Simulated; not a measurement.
## LaIrSi₃

Method: PBE, scalar-relativistic; no spin polarisation; PAW, 420 eV, 10×10×10 k-mesh, Gaussian smearing of 0.05 eV; PAW files: the program's generated set soft_2.

```xyz
5
Lattice="-2.1501 2.1501 4.9447 2.1501 -2.1501 4.9447 2.1501 2.1501 -4.9447" Properties=species:S:1:pos:R:3 pbc="T T T"
La    0.0000    0.0000   -0.0132
Si    0.0000    2.1501    2.5944
Si    2.1501    0.0000    2.5944
Si    0.0000    0.0000    4.0751
Ir    0.0000    0.0000    6.4686
```

The chain of runs began from a cell as deposited in COD, expanded in volume.

Cell and atoms are those of this level's equilibrium.

The cell has space group I4mm (read at 0.01 Å). In it the stress is 0.00, 0.00, 0.00, 0.00, 0.00, 0.00 GPa and the largest force component 0.001 eV/Å. Each change below starts from this cell, without further relaxation. Stress is in GPa, positive in compression, in the order xx, yy, zz, yz, xz, xy; energies are counted from the cell above and are free energies with the smearing's entropy, which match forces and stress in a metal.

Problem. One atom was moved along a Cartesian axis, and these forces appeared. Which atom, and about how far?
| atom | Fx (eV/Å) | Fy | Fz |
| --- | --- | --- | --- |
| La1 | 0.000 | 0.125 | 0.034 |
| Si2 | 0.000 | 0.137 | 0.017 |
| Si3 | 0.000 | -1.525 | 0.161 |
| Si4 | 0.000 | 0.056 | -0.023 |
| Ir5 | 0.000 | 1.208 | -0.189 |

Solution. Atom 3 (Si) is moved by 0.12 Å along y; the energy changes by 90.0 meV per cell.

Problem. One atom was moved along a Cartesian axis, and these forces appeared. Which atom, and about how far?
```
atom  Fx (eV/Å)     Fy      Fz
 La1      0.000  0.000   0.385
 Si2      0.000  0.000  -1.119
 Si3      0.000  0.000  -0.071
 Si4      0.000  0.000   0.329
 Ir5      0.000  0.000   0.475
```

Solution. Atom 2 (Si) is moved by 0.12 Å along z; the energy changes by 66.3 meV per cell.

Problem. A single strain component, atoms carried along, gave the stress 1.53, 4.93, 1.86, 0.00, 0.00, 0.00. Which component, and about how large?

Solution. An engineering strain of -2 % in yy; the energy changes by 27.5 meV per cell.

Problem. What stress follows from an engineering strain of 1 % in yz, atoms carried along?

Solution. 0.01, 0.02, 0.01, -0.83, 0.00, 0.00 GPa; the energy changes by 2.4 meV per cell.
```tsv
atom	Fx (eV/Å)	Fy	Fz
La1	0.000	-0.004	0.001
Si2	0.000	-0.012	0.000
Si3	0.000	-0.074	0.002
Si4	0.000	-0.017	0.001
Ir5	0.000	0.107	-0.003
```
The change of the stress over the strain gives a clamped-atom stiffness of about 83 GPa for this component.
In a harmonic crystal the energy would rise by V(½Cε² − σ₀ε), with σ₀ the stress of the unstrained cell, = 2.4 meV, which matches.

Problem. All atoms and the cell are disturbed at random:
```
CELL_PARAMETERS angstrom
-2.13497 2.16006 4.96018
2.13974 -2.12081 4.94519
2.15183 2.13766 -4.94311
ATOMIC_POSITIONS crystal
La 0.99981 0.00099 0.00496
Si 0.76299 0.26447 0.49916
Si 0.26974 0.75776 0.50418
Si 0.41196 0.41962 0.00599
Ir 0.64500 0.64665 0.98571
```
Give the energy change, the stress and the forces.

Solution. 48.3 meV per cell; stress 0.03, 0.51, 0.38, -1.75, -0.66, -0.49 GPa.
| atom | Fx (eV/Å) | Fy | Fz |
| --- | --- | --- | --- |
| La1 | -0.029 | -0.085 | 0.055 |
| Si2 | -0.265 | 0.032 | -0.176 |
| Si3 | 0.083 | -0.821 | 0.067 |
| Si4 | -0.215 | -0.005 | -0.099 |
| Ir5 | 0.425 | 0.879 | 0.153 |

Problem. All atoms and the cell are disturbed at random:
```
CELL_PARAMETERS angstrom
-2.12987 2.20370 5.00921
2.15437 -2.12900 4.98737
2.11576 2.11488 -4.97672
ATOMIC_POSITIONS crystal
La 0.00166 0.00598 0.98947
Si 0.77705 0.25817 0.51385
Si 0.26809 0.75832 0.50771
Si 0.40270 0.41034 0.98810
Ir 0.64000 0.65669 0.00087
```
Give the energy change, the stress and the forces.

Solution. 159.7 meV per cell; stress 0.25, -0.59, -1.85, -2.45, 0.43, 0.50 GPa.
| atom | Fx (eV/Å) | Fy | Fz |
| --- | --- | --- | --- |
| La1 | 0.110 | 0.093 | -0.951 |
| Si2 | 0.412 | -0.262 | 0.286 |
| Si3 | -0.029 | -0.755 | 0.367 |
| Si4 | 0.052 | 0.178 | -0.470 |
| Ir5 | -0.545 | 0.746 | 0.767 |

These numbers lack spin–orbit coupling.

Cost: 7 timed runs behind this (PBE single point; inputs of 5 atoms) took 5.8 to 28 s of wall time each (median 12 s), on 4 threads of Intel Xeon 6975P-C (Granite Rapids). Launch command: `dft run input.yaml --threads 4 --pin off --max-ram 8192MiB --backend cpu --events-out ev --progress --plain --runs-dir out`. The hosts were shared, and the program was a development build.
